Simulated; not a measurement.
Where the states of TiNi lie

```
Ti Ni
1.0
     3.01500    0.00000    0.00000
     0.00000    3.01500    0.00000
     0.00000    0.00000    3.01500
Ti Ni
1 1
Direct
  0.50000 0.50000 0.50000
  0.00000 0.00000 0.00000
```

Conventional cell: a = 3.015 Å, b = 3.015 Å, c = 3.015 Å, α = 90.00°, β = 90.00°, γ = 90.00°. Ti (atom 1) is surrounded by 8 Ni at 2.61 Å. Ni (atom 2) has 8 Ti at 2.61 Å as nearest neighbours.

The cell is COD entry 1100132, as deposited and not checked against the literature; nothing was relaxed.

Theory: DFT, PBE, all-electron LAPW, scalar-relativistic.

Sampling and basis: a Γ-centred 12×12×12 k mesh, Fermi–Dirac smearing of 0.05 eV, basis error target 1 meV/atom, spin-polarised from start moments Ni2 1.5 μB (the moments died away, and the run ended non-magnetic).

States per eV and cell, averaged over 0.6 eV, from -7.6 to 1.2 eV, with energies (bin centres) from the Fermi level; empty bins are left out. The partial columns, the largest 3 alone, are projections on Löwdin-orthogonalised atomic shells (those that the program's projection atoms carry: the occupied ones and, for some elements, an empty d or f shell; other empty shells have no column), summed over atoms of an element. Weights on diffuse s and p shells depend on that basis and aren't pure angular character.

```json
{"E (eV)": "-7.4", "total": "0.08", "Ni 3d": "0.00", "Ti 3d": "0.00", "Ni 4s": "0.03"}
{"E (eV)": "-6.8", "total": "0.16", "Ni 3d": "0.00", "Ti 3d": "0.00", "Ni 4s": "0.06"}
{"E (eV)": "-6.2", "total": "0.23", "Ni 3d": "0.00", "Ti 3d": "0.01", "Ni 4s": "0.09"}
{"E (eV)": "-5.6", "total": "0.32", "Ni 3d": "0.01", "Ti 3d": "0.02", "Ni 4s": "0.13"}
{"E (eV)": "-5.0", "total": "0.46", "Ni 3d": "0.04", "Ti 3d": "0.05", "Ni 4s": "0.20"}
{"E (eV)": "-4.4", "total": "1.14", "Ni 3d": "0.24", "Ti 3d": "0.29", "Ni 4s": "0.43"}
{"E (eV)": "-3.8", "total": "1.41", "Ni 3d": "0.60", "Ti 3d": "0.44", "Ni 4s": "0.18"}
{"E (eV)": "-3.2", "total": "3.48", "Ni 3d": "2.23", "Ti 3d": "0.84", "Ni 4s": "0.10"}
{"E (eV)": "-2.6", "total": "5.52", "Ni 3d": "4.52", "Ti 3d": "0.82", "Ni 4s": "0.05"}
{"E (eV)": "-2.0", "total": "6.12", "Ni 3d": "4.96", "Ti 3d": "0.78", "Ni 4s": "0.09"}
{"E (eV)": "-1.4", "total": "0.95", "Ni 3d": "0.50", "Ti 3d": "0.24", "Ni 4s": "0.04"}
{"E (eV)": "-0.8", "total": "1.52", "Ni 3d": "0.90", "Ti 3d": "0.41", "Ni 4s": "0.09"}
{"E (eV)": "-0.2", "total": "2.51", "Ni 3d": "0.82", "Ti 3d": "1.36", "Ni 4s": "0.07"}
{"E (eV)": "0.4", "total": "3.10", "Ni 3d": "0.71", "Ti 3d": "2.12", "Ni 4s": "0.05"}
{"E (eV)": "1.0", "total": "2.72", "Ni 3d": "0.28", "Ti 3d": "2.25", "Ni 4s": "0.06"}
```

Q: Which of the resolved shells contributes most within 0.3 eV of the Fermi level?

A: Ti 3d, with 62 % of all states there; Ni 3d follows with 28 %.

Q: Where is the centre of the filled Ni 3d states between -14 eV and the top of the filled states?

A: -2.30 eV from the Fermi level.

Timing: the run behind this (2 atoms in its input) took 32 s on one thread (processor not recorded). The program was a development build.
